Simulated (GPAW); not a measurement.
**GaP: equation of state with M06-L+D4**

The system is GaP.

```
CELL_PARAMETERS angstrom
0.00000 2.72525 2.72525
2.72525 0.00000 2.72525
2.72525 2.72525 0.00000
ATOMIC_POSITIONS crystal
Ga 0.00000 0.00000 0.00000
P 0.25000 0.25000 0.25000
```

| Item | Value |
| --- | --- |
| Program | GPAW 26.7.0 |
| Task | equation of state |
| Functional | M06-L |
| Dispersion | D4 |
| Potentials or basis | GPAW PAW data sets (gpaw-data 1.2.1) |
| Cutoff | 600 eV |
| Basis | pw |
| k mesh | 8 × 8 × 8 |
| Occupations | fermi-dirac, width 0.05 eV |
| Spin | no spin polarisation |
| Maxiter | 150 |
| Eos scales | [0.94, 0.96, 0.98, 1.0, 1.02, 1.04, 1.06] |

```yaml
Equilibrium_volume: "20.79 Å³/atom (rough: see the caveat)"
Bulk_modulus: 94 GPa (rough)
```

Energy against volume, from the lowest point:
| volume (Å³/atom) | energy (meV/atom) |
| --- | --- |
| 19.026 | 51.02 |
| 19.431 | 28.97 |
| 19.836 | 13.57 |
| 20.240 | 4.10 |
| 20.645 | 0.00 |
| 21.050 | 0.69 |
| 21.455 | 5.66 |

It took 8.1 min on 1 thread of Intel(R) Xeon(R) Platinum 8488C (Sapphire Rapids), on a shared host, peak memory 0.58 GiB.

Caveat: the data sets keep Ga 3d, Li 1s and Be 1s frozen, and some such compounds lay over 1.5 % in volume off other programs; the PAW data sets were made with another functional, which shifts forces and pressure a little.
